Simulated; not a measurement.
Au2S (started from an entry of an open crystallographic database), relaxed with r2SCAN in a PAW code. It is cubic, Pn-3m (No. 224); a = 5.280 Å in the conventional setting, 24.53 Å³ an atom. Around S lie 4 Au at 2.29 Å; around Au lie 2 S at 2.29 Å.

The axes x, y and z are those of this cell:
```xyz
6
Lattice="5.2798 0.0000 0.0000 0.0000 5.2798 0.0000 0.0000 0.0000 5.2798" Properties=species:S:1:pos:R:3 pbc="T T T"
S     0.0000    0.0000    0.0000
S     2.6399    2.6399    2.6399
Au    1.3200    1.3200    1.3200
Au    1.3200    3.9599    3.9599
Au    3.9599    3.9599    1.3200
Au    3.9599    1.3200    3.9599
```

Unstrained: The PBE gap is direct at Γ: 2.123 eV. The r2SCAN gap is direct at Γ: 2.436 eV. HSE06 gives a direct gap of 2.895 eV at Γ. Meshes: PBE 6×6×6, r2SCAN 6×6×6, HSE06 4×4×4. Strains are changes of length per length. After each strain the atoms were relaxed again with r2SCAN within the symmetry that the strain leaves, so tilts or polar shifts that break it weren't tested; points keep the names that they have in the unstrained zone. (Simulation; spin polarisation is off.)

(1) Apply uniaxial +1.14 % along y, other directions held. How far does the gap move, against the unstrained cell?

(2) Estimate what isotropic -0.66 % on every length does to the gap.

(3) Apply uniaxial +4.15 % along z, other directions held. How far does the gap move, against the unstrained cell?

## Answers

(1) PBE: the gap goes from 2.123 to 2.045 eV (-0.078 eV); with r2SCAN the top three valence levels at Γ, degenerate before, become 2+1 from the top over 55 meV. r2SCAN: the gap goes from 2.436 to 2.422 eV (-0.014 eV). HSE06: the gap goes from 2.895 to 2.907 eV (+0.012 eV). The r2SCAN energy rises by 0.9 meV an atom.

(2) PBE: the gap goes from 2.123 to 2.033 eV (-0.090 eV). r2SCAN: the gap goes from 2.436 to 2.348 eV (-0.088 eV). HSE06: the gap goes from 2.895 to 2.792 eV (-0.103 eV). The r2SCAN energy rises by 2.2 meV an atom.

(3) PBE: the gap goes from 2.123 to 1.829 eV (-0.294 eV); with r2SCAN the top three valence levels at Γ, degenerate before, become 2+1 from the top over 193 meV. r2SCAN: the gap goes from 2.436 to 2.196 eV (-0.240 eV). HSE06: the gap goes from 2.895 to 2.913 eV (+0.018 eV). The r2SCAN energy rises by 10.8 meV an atom.

No spin-orbit coupling is included; it can move band edges with weight on the heavy atoms by tenths of an eV.

The meshes of the hybrids are coarse, so their gaps aren't converged to the digits shown.

The splittings at Γ are without spin-orbit coupling, which regroups them where it is of like size or larger.

Wall-clock times with 6 atoms in the input: PBE single point (4 runs), 4.1 to 8.9 s each; r2SCAN single point (4 runs), 10 to 19 s each; HSE06 single point (4 runs), 1.8 to 2.3 min each. They ran on 4 threads of Arm Neoverse N1. Launch command: `dft run input.yaml --threads 4 --pin off --max-ram 4608MiB --backend cpu --events-out ev --progress --plain --runs-dir out`. This isn't a like-for-like benchmark. The hosts were shared, so the times are rough. The program was a development build.
